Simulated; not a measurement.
Runs of the program on Sn2Ir. Symmetry: Fm-3m, No. 225, cubic system. The conventional cell has a = 6.338 Å, b = 6.338 Å, c = 6.338 Å, α = 90.00°, β = 90.00°, γ = 90.00°. Ir (site symmetry m-3m) is surrounded by 8 Sn at 2.74 Å. Sn (site symmetry -43m) is surrounded by 4 Ir at 2.74 Å.

```csv
task,level,spin,cell,k mesh,points for each segment of the path,gap on the mesh (eV),pressure (GPa),relaxed volume (Å³/atom)
band structure,PBEsol,"SOC, no magnetisation",as given,5 × 5 × 5,14,none,0.8,-
relaxation of cell and atoms,PBEsol,off,relaxed,7 × 7 × 7,-,none,0.0,21.25
band structure,LDA,"SOC, no magnetisation",as given,5 × 5 × 5,14,none,(a),-
band structure,PBEsol,off,as given,7 × 7 × 7,14,none,0.2,-
relaxation of cell and atoms,LDA,off,relaxed,7 × 7 × 7,-,none,0.0,(b)
```

Alike in all rows: potentials or basis built-in PAW; cutoff (eV) 420; smearing fermi-dirac 0.05 eV.

Task: Estimate the missing entries.

Result: (a) -1.9; (b) 20.81.

Caveats: the PAW data sets come from PBE, with cores solved anew for the run's functional, which leaves a small shift of forces and pressure; the plane-wave basis is chosen anew once the cell has moved, so the energies of steps on either side of that aren't comparable (some runs); spin-orbit coupling is left out, which moves the levels of the heavy elements (some runs).

A k mesh can miss the band edges, and rows without SOC leave out spin-orbit coupling on Ir, Sn.

A gap of «none» marks a metal or a gap under the smearing width.

Runs at the PBE level aren't shown here.

Wall-clock times with 3 atoms in the input: PBEsol band structure, 5.7 s; PBEsol cell relaxation, 5.9 s; LDA cell relaxation, 6.8 s; LDA band structure with spin-orbit coupling, 64 s; PBEsol band structure with spin-orbit coupling, 66 s. They ran on one thread of Intel Xeon at 2.3 GHz. The times give a sense of scale, and aren't a controlled comparison. The hosts were shared, so the times are rough. The program was a development build.
